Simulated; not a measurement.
The system is InAs.

```
In As
1.0
     4.31140    0.00000    0.00000
    -2.15570    3.73378    0.00000
     0.00000    0.00000    7.08879
In As
2 2
Cartesian
  0.0000 2.4892 0.0042
  2.1557 1.2446 3.5486
  0.0000 2.4892 2.6577
  2.1557 1.2446 6.2021
```

Measurements of this composition are mostly on another form, of space group No. 216.

Base run:

```yaml
Program: an electronic-structure code
Functional: RPBE
Potentials_or_basis: built-in PAW
Cutoff: "420 eV (not typed: the program's choice for these potentials)"
k_mesh: 7 × 7 × 4
Occupations: fermi-dirac, width 0.05 eV
Spin: no spin polarisation
```

Its results: band gap on the k mesh none (metal or under the smearing width); pressure 3.6 GPa; largest force 0.010 eV/Å.

Q: The run is repeated on the same cell with these changes: functional from RPBE to revPBE. What comes out?

A: Band gap on the k mesh none (metal or under the smearing width); pressure 3.2 GPa; largest force 0.009 eV/Å.

Caveats: spin-orbit coupling is left out, which moves the levels of the heavy elements; the PAW data sets come from PBE, with cores solved anew for the run's functional, which leaves a small shift of forces and pressure; this crystal is a semiconductor, whose small gap the functional closes, so the metal is an error of the method.

Wall time of the runs with 4 atoms in the input: RPBE band structure, 23 s; revPBE band structure, 33 s. They ran on 2 threads of Intel Xeon at 2.5 GHz (Skylake/Cascade Lake). The times give a sense of scale, and aren't a controlled comparison. The hosts were shared with other jobs. The program was a development build.
